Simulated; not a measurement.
# Tungsten, bcc under r²SCAN: how the Fermi-Dirac smearing moves the result

A convergence test of the Fermi-Dirac smearing width. The geometry was relaxed under r²SCAN beforehand and stays fixed; 6 values are run, from 0.01 to 1.0 eV. Wanted are the values from which on the energy stays within 10 and 1 meV/atom, and the pressure within 0.5 GPa, of the narrowest run. Within the series other settings stay, but some runs also write fields, which adds to their time. Spin polarisation is left out.

Method: DFT r²SCAN, plane waves with PAW, scalar-relativistic.

## 1. The system as given

The structure is cubic, space group Im-3m (No. 229). The conventional cell has a = 3.170 Å, b = 3.170 Å, c = 3.170 Å, α = 90.00°, β = 90.00°, γ = 90.00°. W (site symmetry m-3m) is surrounded by 8 W at 2.74 Å.

Structure file:

```cif
data_structure
_symmetry_space_group_name_H-M 'Im-3m'
_symmetry_Int_Tables_number 229
_cell_length_a 3.1696
_cell_length_b 3.1696
_cell_length_c 3.1696
_cell_angle_alpha 90.000
_cell_angle_beta 90.000
_cell_angle_gamma 90.000
_cell_volume 31.84
loop_
_atom_site_label
_atom_site_type_symbol
_atom_site_symmetry_multiplicity
_atom_site_Wyckoff_symbol
_atom_site_fract_x
_atom_site_fract_y
_atom_site_fract_z
_atom_site_occupancy
W1 W 2 a 0.00000 0.00000 0.00000 1
```

## 2. Width 0.01 eV

The run at 0.01 eV.

Input file input.yaml:

```yaml
crystal:
  lattice:
    - [-1.5848038465, 1.5848038465, 1.5848038465]
    - [1.5848038465, -1.5848038465, 1.5848038465]
    - [1.5848038465, 1.5848038465, -1.5848038465]
  atoms:
    - { symbol: W, position: [0.0, 0.0, 0.0] }
hamiltonian:
  xc: r2scan
  pseudopotentials:
    kind: paw
    paw:
      W: "pseudopotentials/W.paw"
basis:
  ecutwfc: 500
  fft_grid_basis: typed
kpoints:
  mp_grid: { grid: [14, 14, 14], shift: [0, 0, 0] }
magnetization:
  spin_polarized: false
scf:
  occupations: { method: fermi_dirac, width: 0.01 }
  lower_state_search: "off"
output:
  stress: true
```

On the command line:

```console
dft run input.yaml --threads 2 --pin off --max-ram 5120MiB --backend cpu --events-out ev --progress --plain --runs-dir out
```

## 3. Width 0.03 eV

The run at 0.03 eV.

Edit input.yaml of step 2 so:

```diff
@@ -21,3 +21,3 @@
 scf:
-  occupations: { method: fermi_dirac, width: 0.01 }
+  occupations: { method: fermi_dirac, width: 0.03 }
   lower_state_search: "off"
@@ -25 +25,5 @@
   stress: true
+  write_density: true
+  write_potential: true
+  elf: true
+  volumetric_format: npy
```

## 4. Width 0.2 eV

The run at 0.2 eV.

Edit input.yaml of step 3 so:

```diff
@@ -21,3 +21,3 @@
 scf:
-  occupations: { method: fermi_dirac, width: 0.03 }
+  occupations: { method: fermi_dirac, width: 0.2 }
   lower_state_search: "off"
```

## 5. Width 0.3 eV

The run at 0.3 eV.

Edit input.yaml of step 4 so:

```diff
@@ -21,3 +21,3 @@
 scf:
-  occupations: { method: fermi_dirac, width: 0.2 }
+  occupations: { method: fermi_dirac, width: 0.3 }
   lower_state_search: "off"
```

## 6. Width 0.6 eV

The run at 0.6 eV.

Edit input.yaml of step 5 so:

```diff
@@ -21,3 +21,3 @@
 scf:
-  occupations: { method: fermi_dirac, width: 0.3 }
+  occupations: { method: fermi_dirac, width: 0.6 }
   lower_state_search: "off"
@@ -25,5 +25 @@
   stress: true
-  write_density: true
-  write_potential: true
-  elf: true
-  volumetric_format: npy
```

## 7. Width 1.0 eV

The run at 1.0 eV.

Edit input.yaml of step 6 so:

```diff
@@ -21,3 +21,3 @@
 scf:
-  occupations: { method: fermi_dirac, width: 0.6 }
+  occupations: { method: fermi_dirac, width: 1.0 }
   lower_state_search: "off"
@@ -25 +25,5 @@
   stress: true
+  write_density: true
+  write_potential: true
+  elf: true
+  volumetric_format: npy
```

(Steps that only read results are left out.)

What does the calculation give?

**Answer**, as computed:

| quantity | value |
| --- | --- |
| E(σ → 0) stays within 10 meV/atom of 0.01 eV | up to 0.3 eV |
| E(σ → 0) stays within 1 meV/atom | up to 0.03 eV |
| pressure stays within 0.5 GPa | up to 0.3 eV |
| pressure at 0.01 eV | 0.17 GPa |
| energy of a separate run on a finer mesh (23×23×23) | -9.7 meV/atom from 0.01 eV |

What this shows: The far end, 1.0 eV, lies +191.3 meV/atom and +13.9 GPa from the yardstick. Over the range F shifts by -1094.7 meV/atom, while E(σ → 0) shifts by +191.3. In theory F falls as the square of the width under this scheme, but here the ratio is not steady: the mesh at narrow widths, or a density of states that varies over the wide ones, can both cause that. The mesh (14×14×14) is fixed, so the narrowest widths carry a k-point error of their own. The yardstick itself is unsettled by 9.7 meV/atom against the finer mesh, so the thresholds above hold only within this series, and wider smearing, which averages over more states, can land nearer the fine-mesh value than the narrowest does.

**Sources of the measured values.**

α-Tungsten is a body-centred cubic metal (Im-3m) whose partly filled 5d band binds it strongly, making it stiff and slow to expand on heating.

Synchrotron diffraction with Rietveld refinement gives a = 3.16047 ± 0.00006 Å for as-printed pure tungsten and 3.16162 ± 0.00004 Å for the tungsten matrix of an as-printed alloy with 0.5 ZrC, which has the larger microstrain [1]. Both lie 0.1–0.2 % below the usual room-temperature constant, far outside the fit errors. Thermal and zero-point expansion together make the room-temperature constant roughly 0.005 Å larger than a static one, so this offset matters in a comparison.

In a 20 nm film between HfO₂ layers on sapphire, the (110) spacing was 0.2252 nm at 1520 °C and 0.2239 nm after cooling to room temperature, with almost all the stress released [6]. Before that relaxation, the same kind of film expanded by 4 × 10⁻⁶ K⁻¹ up to 200 °C, which the source finds in good agreement with bulk tungsten [6]. Substrate curvature gives a mean of 5.1 × 10⁻⁶ K⁻¹ for a nanocrystalline film on silicon, in a study that finds expansion to depend on nanostructure [7]. The two coefficients also differ in direction, out of plane for the first and in plane for the second, and in temperature range.

Surface Brillouin spectroscopy on bulk polycrystalline tungsten, analysed as isotropic, gives E = 387 ± 17 GPa, G = 152.5 ± 4.5 GPa, K = 307 ± 16 GPa and a Poisson ratio of 0.288 ± 0.001, with K bounded above by the literature value [3]. An earlier static compression to 200 GPa, quoted in [2], also gives 307 GPa, with a pressure derivative of 4.53. Because of the bound, the match in K is weak confirmation. A sputtered layer squeezed between diamond micro-anvils reached a = 2.6659 ± 0.0015 Å, from which two equations of state give 423–516 GPa [2]. That point therefore cannot test an equation of state independently.

Hard X-ray photoemission at 5.93 keV on an argon-sputtered polycrystalline foil places the core levels, each to ± 0.05 eV, at 31.3 and 33.5 eV (4f₇/₂, 4f₅/₂), 36.9 and 47.6 eV (5p₃/₂, 5p₁/₂), 75.2 eV (5s), 243.4 and 255.9 eV (4d₅/₂, 4d₃/₂), 1806.3 and 1868.4 eV (3d₅/₂, 3d₃/₂), 2277.5 and 2571.3 eV (3p₃/₂, 3p₁/₂) and 2817.3 eV (3s) [4]. Soft X-ray positions differ by up to 0.3 eV, and the 3p and 3s lines are more than 10 eV wide [4]. An earlier Au Mα measurement, quoted in [4], put 3d₅/₂ at 1807.6 eV. These energies include relaxation around the core hole; semi-local Kohn–Sham eigenvalues lie shallower.

With the metal's L₃ edge set at 10206 eV, the 2p₃/₂ → 5d resonance of a metal disc peaks at 10208 eV, and an emission feature near −35 eV relative to the Fermi energy is assigned to the 4f orbitals alongside a calculated density of states [5]. The photoemission 4f energies are the sharper reference.

Sources

[1] "Alloying Effects on the Microstructure and Properties of Laser Additively Manufactured Tungsten Materials" (2023, arXiv:2311.02034)
[2] "Rapid Growth of Nanocrystalline Diamond on Single Crystal Diamond for Studies on Materials under Extreme Conditions" (2018, doi:10.1038/s41598-018-19915-9)
[3] "Amorphous, ultra-nano- and nano-crystalline tungsten-based coatings grown by Pulsed Laser Deposition: mechanical characterization by Surface Brillouin Spectroscopy" (2017, arXiv:1710.07581)
[4] "Lifetime effects and satellites in the photoelectron spectrum of tungsten metal" (2021, arXiv:2109.04761)
[5] "Comparative study of the around-Fermi electronic structure of 5d metals and metal-oxides by means of high-resolution X-ray emission and absorption spectroscopies" (2020, doi:10.1107/S1600577520003690)
[6] "Structural degradation of tungsten sandwiched in hafnia layers determined by in-situ XRD up to 1520 °C" (2021, doi:10.1038/s41598-021-82821-0)
[7] "Coefficient of thermal expansion of nanostructured tungsten based coatings assessed by thermally induced substrate curvature method" (2017, arXiv:1710.08183)

Cost: 7 timed runs behind this needed 0.97 to 3.2 s of wall time each (median 1.3 s), on 2 threads of Intel Xeon 6975P-C (Granite Rapids). The hosts were shared with other jobs. The program was a development build.
